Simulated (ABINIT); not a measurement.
Input of an ABINIT 10.8.3 (patched build) run:

The input run.abi:

```
pp_dirpath "./"
pseudos "Ta.GGA_PBE-JTH.xml, Se.GGA_PBE-JTH.xml"

acell 3.5098476785 3.5098476785 6.59959885 Angstrom
rprim
     1.0000000000     0.0000000000     0.0000000000
    -0.5000000000     0.8660254038     0.0000000000
     0.0000000000     0.0000000000     1.0000000000
ntypat 2
znucl 73 34
natom 3
typat 1 2 2
xcart
     0.0000000000     0.0000000000     0.0000000000
    -0.0000000002     2.0264115021     1.6275090555
     1.7549238394     1.0132057509     4.9720897945 Angstrom

ecut 19.0
pawecutdg 38.0

kptopt 1
ngkpt 7 7 3
nshiftk 1
shiftk 0.0 0.0 0.0

ixc -116133

nband 17
occopt 3
tsmear 0.05 eV

nstep 100
tolvrs 1.0e-9

iomode 3
prtwf 0
prteig 0
prtebands 0
enunit 2
prtden 1
prtvha 1
prtvclmb 1
prtpot 1
```

Potentials or basis: JTH PAW PBE v2.0.

Launch:

```console
$ abinit run.abi > log 2>&1
```

Problem. Predict the largest force.

Solution. 0.055 eV/Å.

Problem. Estimate the pressure.

Solution. -2.6 GPa.

Problem. What does it give for the band gap on the k mesh?

Solution. None (metal or under the smearing width).

Forces on the atoms (eV/Å):
```
Ta   0.000  0.000  0.000
Se   0.000  0.000  0.055
Se   0.000  0.000 -0.055
```

Caveat: the PAW data sets were made with another functional, which shifts forces and pressure a little; this functional lacks dispersion, which binds the layers, so the pressure and a relaxed spacing across them are unreliable. The run has no spin-orbit coupling, so splittings on Ta are missing.

The PBEsol single point behind this (3 atoms in its input) took 41 s of wall time on one thread of Intel Xeon at 2.7 GHz. The host was shared with other jobs, which can slow a run.
